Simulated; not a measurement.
Input and command of a calculation (plane waves; scalar-relativistic PAW potentials unless the input names others):

```yaml
crystal:
  lattice:
    - [3.9279184182, 0.0, 0.0]
    - [0.0, 3.9279184182, 0.0]
    - [0.0, 0.0, 3.9279184182]
  atoms:
    - { symbol: Mn, position: [0.0, 0.0, 0.0], spin: 4.18 }
    - { symbol: Pt, position: [0.0, 0.5, 0.5], spin: 0.14 }
    - { symbol: Pt, position: [0.5, 0.0, 0.5], spin: 0.14 }
    - { symbol: Pt, position: [0.5, 0.5, 0.0], spin: 0.14 }
basis:
  ecutwfc: 420
kpoints:
  mp_grid: { grid: [10, 10, 10] }
hamiltonian:
  xc: pbe
scf:
  occupations: { method: tetrahedron_uncorrected }
output:
  forces: true
  eigenvalues: true
  stress: true
magnetization:
  spin_polarized: true
```

```bash
dft run input.yaml --threads 1 --pin off --max-ram 2560MiB --backend cpu --events-out ev --progress --plain --runs-dir out
```

Abridged log:
```
Basis set: ecut = 420 eV, 1213 PW (Γ), exchange–correlation on 54×54×54 points (8 copies of the dense FFT grid, shifted against one another)
Bands: 45, of which v1, the nominal top of the filled ones, is band 35 counted from 1 (34 counted from 0)
Symmetry: 48 space group operations
k-points: 56 of 1000
SCF iter   1: F=—  HF=-41483.336981 eV  |F-HF|=—  |Δ(HF+E_count)|=         —  Δρ=3.74e-1 (↑1.21e-1 ↓3.74e-1) dr2=1.93e2  dr2_m=1.21e1  M=1.728 μB ∫|m|=1.783 μB  β_m=0.30  ethr=3.10e-3  ⟨swp⟩=5.3  Hψ=16703  notcnv=0
spin=Collinear: Kerker preconditioning applied to the charge; magnetization (m = ρ↑ − ρ↓) channel mixes plain (no charge-response kernel on spin).
SCF iter   2: F=—  HF=-41474.294126 eV  |F-HF|=—  |Δ(HF+E_count)|=    9.04e0  Δρ=1.94e-1 (↑1.94e-1 ↓1.02e-1) dr2=4.69e1  dr2_m=1.32e0  M=2.877 μB ∫|m|=2.914 μB  β_m=0.30  ethr=3.10e-3  ⟨swp⟩=4.0  Hψ=11979  notcnv=0  defer=331
SCF iter   3: F=—  HF=-41469.482568 eV  |F-HF|=—  |Δ(HF+E_count)|=    4.81e0  Δρ=5.37e-2 (↑3.20e-2 ↓5.37e-2) dr2=2.41e0  dr2_m=4.87e-1  M=3.984 μB ∫|m|=4.052 μB  β_m=1.00  ethr=3.10e-3  ⟨swp⟩=3.8  Hψ=11132  notcnv=1  defer=370
SCF iter   4: F=—  HF=-41469.124943 eV  |F-HF|=—  |Δ(HF+E_count)|=   3.58e-1  Δρ=4.15e-2 (↑4.15e-2 ↓8.81e-3) dr2=1.19e0  dr2_m=1.91e-1  M=4.181 μB ∫|m|=4.348 μB  β_m=1.00  ethr=3.10e-3  ⟨swp⟩=2.8  Hψ=9487  notcnv=0  defer=390
SCF iter   5: F=—  HF=-41468.976534 eV  |F-HF|=—  |Δ(HF+E_count)|=   1.48e-1  Δρ=1.24e-2 (↑8.41e-3 ↓1.24e-2) dr2=1.62e-1  dr2_m=9.05e-3  M=4.125 μB ∫|m|=4.332 μB  β_m=0.30  ethr=1.72e-3  ⟨swp⟩=2.4  Hψ=8419  notcnv=0  defer=418
Mixer restart at iter 5: flushing history
spin-set hold released at iteration 5 (site moments contracting): the magnetisation degrees of freedom join the quasi-Newton model from the next iteration; the mixer history was flushed
SCF iter   6: F=—  HF=-41469.088758 eV  |F-HF|=—  |Δ(HF+E_count)|=   1.12e-1  Δρ=6.86e-3 (↑6.86e-3 ↓6.85e-3) dr2=4.01e-2  dr2_m=1.60e-2  M=4.174 μB ∫|m|=4.392 μB  β_m=0.54  ethr=2.35e-4  ⟨swp⟩=2.1  Hψ=6426  notcnv=0  defer=409
SCF iter   7: F=—  HF=-41469.188123 eV  |F-HF|=—  |Δ(HF+E_count)|=   9.94e-2  Δρ=8.39e-3 (↑2.68e-3 ↓8.39e-3) dr2=3.86e-2  dr2_m=1.06e-2  M=4.175 μB ∫|m|=4.408 μB  β_m=0.77  ethr=5.82e-5  ⟨swp⟩=2.5  Hψ=9230  notcnv=0  defer=413
SCF iter   8: F=—  HF=-41469.214831 eV  |F-HF|=—  |Δ(HF+E_count)|=   2.67e-2  Δρ=2.04e-3 (↑2.04e-3 ↓7.53e-4) dr2=1.25e-3  dr2_m=9.38e-4  M=4.203 μB ∫|m|=4.457 μB  β_m=0.88  ethr=5.60e-5  ⟨swp⟩=2.5  Hψ=8195  notcnv=0  defer=413
SCF iter   9: F=—  HF=-41469.215524 eV  |F-HF|=—  |Δ(HF+E_count)|=   6.93e-4  Δρ=8.62e-4 (↑8.62e-4 ↓2.45e-4) dr2=6.62e-4  dr2_m=6.82e-5  M=4.194 μB ∫|m|=4.449 μB  β_m=0.94  ethr=1.81e-6  ⟨swp⟩=2.3  Hψ=7001  notcnv=0  defer=410
SCF iter  10: F=—  HF=-41469.215474 eV  |F-HF|=—  |Δ(HF+E_count)|=   5.01e-5  Δρ=1.39e-4 (↑1.39e-4 ↓8.77e-5) dr2=2.56e-5  dr2_m=3.30e-6  M=4.189 μB ∫|m|=4.444 μB  β_m=0.97  ethr=9.59e-7  ⟨swp⟩=2.3  Hψ=5819  notcnv=0  defer=410
SCF iter  11: F=—  HF=-41469.215486 eV  |F-HF|=—  |Δ(HF+E_count)|=   1.20e-5  Δρ=8.06e-5 (↑8.06e-5 ↓6.11e-5) dr2=1.04e-5  dr2_m=6.26e-7  M=4.185 μB ∫|m|=4.440 μB  β_m=0.99  ethr=3.71e-8  ⟨swp⟩=2.5  Hψ=7325  notcnv=0  defer=410
SCF iter  12: F=—  HF=-41469.215485 eV  |F-HF|=—  |Δ(HF+E_count)|=   2.78e-7  Δρ=5.15e-5 (↑5.15e-5 ↓3.35e-5) dr2=3.86e-6  dr2_m=1.59e-7  M=4.185 μB ∫|m|=4.440 μB  β_m=0.87  ethr=1.51e-8  ⟨swp⟩=1.5  Hψ=5022  notcnv=0  defer=410
SCF iter  13: F=—  HF=-41469.215485 eV  |F-HF|=—  |Δ(HF+E_count)|=   4.81e-7  Δρ=9.46e-6 (↑9.46e-6 ↓6.00e-6) dr2=1.36e-7  dr2_m=9.26e-9  M=4.185 μB ∫|m|=4.440 μB  β_m=0.94  ethr=5.59e-9  ⟨swp⟩=2.2  Hψ=5912  notcnv=0  defer=410
SCF iter  14: F=-41469.215485 eV  HF=-41469.215485 eV  |F-HF|=2.30e-9  |Δ(HF+E_count)|=   1.35e-8  Δρ=1.25e-6 (↑1.25e-6 ↓1.08e-6) dr2=2.58e-9  dr2_m=2.36e-10  M=4.185 μB ∫|m|=4.440 μB  ethr=1.45e-10  ⟨swp⟩=7.2  Hψ=18115  notcnv=0
SCF 1 converged in 14 iterations: F = -41469.215485 eV  dr2 = 2.58e-9
SCF converged after 14 iterations
Magnetization: 4.1847 μB (36.5924 up, 32.4076 down)
Absolute magnetization: 4.4420 μB (∫|ρ↑−ρ↓|, with the PAW one-centre terms)
Spin contamination: 0.2810 ħ² per cell (⟨S²⟩ above its minimum at these occupations)
Per-site moments (μB) at R_I (Å): [(3.79832040, 1.14570132), (0.12846698, 1.14570132), (0.12846698, 1.14570132), (0.12846698, 1.14570132)]
Free energy (F): -41469.215485 eV
Harris-Foulkes:  -41469.215485 eV  (|F-HF|=2.30e-9)
Internal energy: -41469.215379 eV  (E = F + TS)
E sigma→0 (E₀):  -41469.215485 eV
Entropy (-TS):   -0.000106 eV (-0.027 meV/atom)
Fermi energy:    20.854091 eV
--- Forces (eV/Å), atoms counted from 1 ---
  atom   1  Mn     0.00000000     0.00000000     0.00000000
  atom   2  Pt     0.00000000     0.00000000     0.00000000
  atom   3  Pt     0.00000000     0.00000000     0.00000000
  atom   4  Pt     0.00000000     0.00000000     0.00000000
--- Stress (GPa, compression-positive) ---
       -0.017615       0.000000       0.000000
        0.000000      -0.017615       0.000000
        0.000000       0.000000      -0.017615
  P = ⅓ Tr σ = -0.0176 GPa (-0.176 kbar)
```

Apart from outputs, empty bands and the relaxation, which only the reference makes, the input differs from a reference run on usual settings in scf.occupations.width: 0.1 → not typed; scf.occupations.method: "gaussian" → "tetrahedron_uncorrected". The reference, at the same geometry, ended its own course with pressure 0.00 GPa, largest force 0.000 eV/Å, no gap on the mesh. This run converged in 14 SCF iterations with an energy at zero smearing 11.46 meV/atom above the reference's, pressure -0.02 GPa, largest force 0.000 eV/Å, no gap on the mesh.

Time: 22 s on 1 thread of Arm Neoverse V2, on a shared host, peak memory 0.49 GiB.